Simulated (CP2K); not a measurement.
Runs of CP2K 2026.2 on BiO. Symmetry: R3m, No. 160, trigonal system. Conventional cell: a = 4.000 Å, b = 4.000 Å, c = 9.367 Å, α = 90.00°, β = 90.00°, γ = 120.00°. Bi (site symmetry 3m) is surrounded by 4 O at 2.41 to 2.44 Å. O (site symmetry 3m) has 4 Bi at 2.41 to 2.44 Å as nearest neighbours. The cell comes from a database or a generator and needn't be the stable form of this composition.

```csv
task,level,potentials or basis,cell,EPS_DEFAULT,NGRIDS,points a segment of the path (NPOINTS),bands added on the path,CUTOFF of the grids,gap on the mesh (eV),pressure (GPa),largest force (eV/Å)
band structure,r2SCAN,"POTENTIAL_UZH Bi GTH-SCAN-q5, O GTH-SCAN-q6; TZVP-MOLOPT-SCAN-GTH basis",as given,1.0E-9,4,10,2,850 Ry,none,(a),0.02
single point,PBEsol,"POTENTIAL_UZH Bi GTH-PBE-q5, O GTH-PBE-q6; TZVP-MOLOPT-PBE-GTH basis",as given,1.0E-10,4,-,-,600 Ry,none,0.2,0.06
band structure,PBEsol,"POTENTIAL_UZH Bi GTH-PBE-q5, O GTH-PBE-q6; TZVP-MOLOPT-PBE-GTH basis",as given,1.0E-9,5,8,2,600 Ry,none,0.2,0.06
band structure,LDA,"GTH_POTENTIALS Bi GTH-PADE-q5, O GTH-PADE-q6; TZVP-MOLOPT-PBE-GTH basis",as given,1.0E-9,5,8,4,600 Ry,none,-3.3,0.05
single point,PBEsol,"POTENTIAL_UZH Bi GTH-PBE-q5, O GTH-PBE-q6; TZVP-MOLOPT-PBE-GTH basis","atoms moved at random, drawn with an rms of 0.05 Å",1.0E-10,5,-,-,600 Ry,none,0.2,0.05
```

Alike in all rows: no spin polarisation; k mesh 8 × 8 × 8; smearing fermi-dirac 0.05 eV.

Question: Estimate the missing entries.

Answer: (a) -2.6.

Caveats: spin-orbit coupling is left out, which moves the levels of the heavy elements; the basis of atomic orbitals isn't converged, which shifts pressures, moduli and gaps; an odd number of electrons without spin polarisation forces a metal; a magnetic or distorted state may lie lower; the potentials were made for another functional, which shifts forces and pressure (some runs).

A k mesh can miss the band edges, and the runs leave out spin-orbit coupling on Bi.

A gap of «none» marks a metal or a gap under the smearing width.

Runs at the PBE level aren't shown here.

Wall times with 2 atoms in the input: PBEsol band structure, 26 s; LDA band structure, 27 s; PBEsol single point (2 runs), 36 to 42 s each; r2SCAN band structure, 2.4 min. They ran on one thread of Arm Neoverse V2. Launch command of the longest: `OMP_NUM_THREADS=1 cp2k.psmp -i bio_bands.inp -o bio_bands.out`. Each time covers all that its run computed. The hosts were shared with other jobs, which can slow a run.
